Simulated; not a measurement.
## Straining CrB$_{2}$

Level of theory: DFT PBEsol, scalar-relativistic, plane waves, PAW. Settings: 420 eV cutoff, 24×24×18 k-mesh, Gaussian smearing of 0.10 eV, collinear spin.

Starting point, cell and atoms relaxed:

```xyz
3
Lattice="2.9590 0.0000 0.0000 -1.4795 2.5625 0.0000 0.0000 0.0000 2.9159" Properties=species:S:1:pos:R:3 pbc="T T T"
Cr    0.0000    0.0000    0.0000
B     0.0000    1.7084    1.4579
B     1.4795    0.8542    1.4579
```

Deformation: biaxial strain in the a-b plane, with the length and tilt of c and the atoms relaxed, all within the symmetry that the strain leaves. Energies are extrapolated to zero smearing. Stress is positive in compression, on the Cartesian axes of the cell above.

| strain (%) | ΔE (meV/atom) | a (Å) | b (Å) | c (Å) | σxx (GPa) | σyy (GPa) | σzz (GPa) | moment (μB/cell) |
| --- | --- | --- | --- | --- | --- | --- | --- | --- |
| -3.0 | 21.2 | 2.870 | 2.870 | 3.023 | 19.25 | 19.25 | 0.00 | 0.80 |
| -2.0 | 7.6 | 2.900 | 2.900 | 3.002 | 10.99 | 10.99 | 0.00 | 0.80 |
| -1.0 | 1.3 | 2.929 | 2.929 | 2.973 | 3.98 | 3.98 | 0.00 | 0.75 |
| +0.0 | 0.0 | 2.959 | 2.959 | 2.916 | -0.02 | -0.02 | 0.07 | 0.56 |
| +1.0 | 1.5 | 2.989 | 2.989 | 2.868 | -4.30 | -4.30 | 0.00 | 0.41 |
| +2.0 | 8.0 | 3.018 | 3.018 | 2.838 | -9.87 | -9.87 | 0.00 | 0.35 |
| +3.0 | 19.5 | 3.048 | 3.048 | 2.811 | -15.33 | -15.33 | 0.00 | 0.33 |

Wall time of the runs with 3 atoms in the input, where recorded: PBEsol single point, 48 s; PBEsol cell relaxation (6 runs), 4 to 5.2 min each. They ran on one thread of Arm Neoverse V1. Launch command: `dft run input.yaml --threads 1 --pin off --max-ram 2560MiB --backend cpu --events-out ev --progress --plain --runs-dir out`. Each time covers all that its run computed. The hosts were shared with other jobs. The program was a development build.
